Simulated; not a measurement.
Mo vacancy in YbAl4Mo2, calculated

All numbers are calculated (PBE, no spin polarisation, no spin-orbit coupling; PAW set soft_2, 420 eV, k-mesh 3×3×3), not measured.

The relaxed host crystal (no gap at this level of theory):

```
Al Mo Yb
1.0
    -3.37255    3.37255    2.66209
     3.37255   -3.37255    2.66209
     3.37255    3.37255   -2.66209
Al Mo Yb
4 2 1
Direct
  0.30469 0.30469 0.60938
  0.69531 0.30469 0.00000
  0.30469 0.69531 0.00000
  0.69531 0.69531 0.39062
  0.25000 0.75000 0.50000
  0.75000 0.25000 0.50000
  0.00000 0.00000 0.00000
```

Supercell of 28 atoms, rows of the matrix [[0,-1,1],[1,0,-1],[1,2,1]] times the cell vectors; Mo vacancy at (0.250, 0.750, 0.500) in fractions of the cell above. Atoms are relaxed at the host's cell, from a start shaken by 0.03 Å near the defect. The cell loses 1 of its 8 Mo, so this is a heavily defective crystal.

Distances from the empty Mo site (Å), by shell of the perfect crystal:

| shell | perfect crystal | relaxed, charge 0 |
| --- | --- | --- |
| 2 Mo | 2.66 | 2.64 |
| 8 Al | 2.78 | 2.79 |

```json
{"charge": "0", "gap of the cell on the mesh (eV)": "0.00"}
```

Formation energy of the neutral defect: 2.29 eV, taking atoms from and to the elements' standard states (no corrections for gases), so it belongs to those chemical potentials alone.

Relaxed cell at charge 0:

```
YbAl4Mo2 V_Mo charge 0
1.0
     0.0000    6.7451   -5.3242
    -6.7451    0.0000    5.3242
     6.7451    0.0000    5.3242
Al Mo Yb
16 7 4
Direct
  0.3011 0.9947 0.2991
  0.8027 0.7532 0.5567
  0.3043 0.4978 0.8031
  0.8031 0.2499 0.0563
  0.1955 0.4464 0.2527
  0.6944 0.1927 0.4978
  0.1963 0.9501 0.7535
  0.6978 0.6927 0.9976
  0.8026 0.0549 0.2545
  0.3012 0.7983 0.4959
  0.8031 0.5550 0.7513
  0.3045 0.3017 0.9993
  0.1959 0.2516 0.4510
  0.6945 0.9965 0.6940
  0.1955 0.7512 0.9478
  0.6977 0.4963 0.1943
  0.4993 0.6238 0.6253
  0.9994 0.3738 0.8752
  0.4994 0.1239 0.1252
  0.4994 0.3739 0.3751
  0.9994 0.1222 0.6237
  0.4993 0.8737 0.8752
  0.9994 0.6255 0.1269
  0.9996 0.5010 0.5043
  0.5015 0.2471 0.7484
  0.9993 0.0031 0.0022
  0.4973 0.7449 0.2463
```

Caveats: 4f shell without a U, which puts 4f levels too near the Fermi level; small supercell, so energies and levels can be off by tenths of an eV; one random start near the defect, so other minima are possible.

Wall times, where recorded: PBE single point (28 atoms), 8.1 s; PBE cell relaxation (7 atoms), 18 s; PBE relaxation (27 atoms), 1.8 min. They ran on 8 threads of Arm Neoverse V1. Launch command: `dft run input.yaml --threads 8 --pin off --max-ram 14336MiB --backend cpu --events-out ev --progress --plain --runs-dir out`. Each time covers all that its run computed. The machines were shared, so the times are rough. The program was a development build.
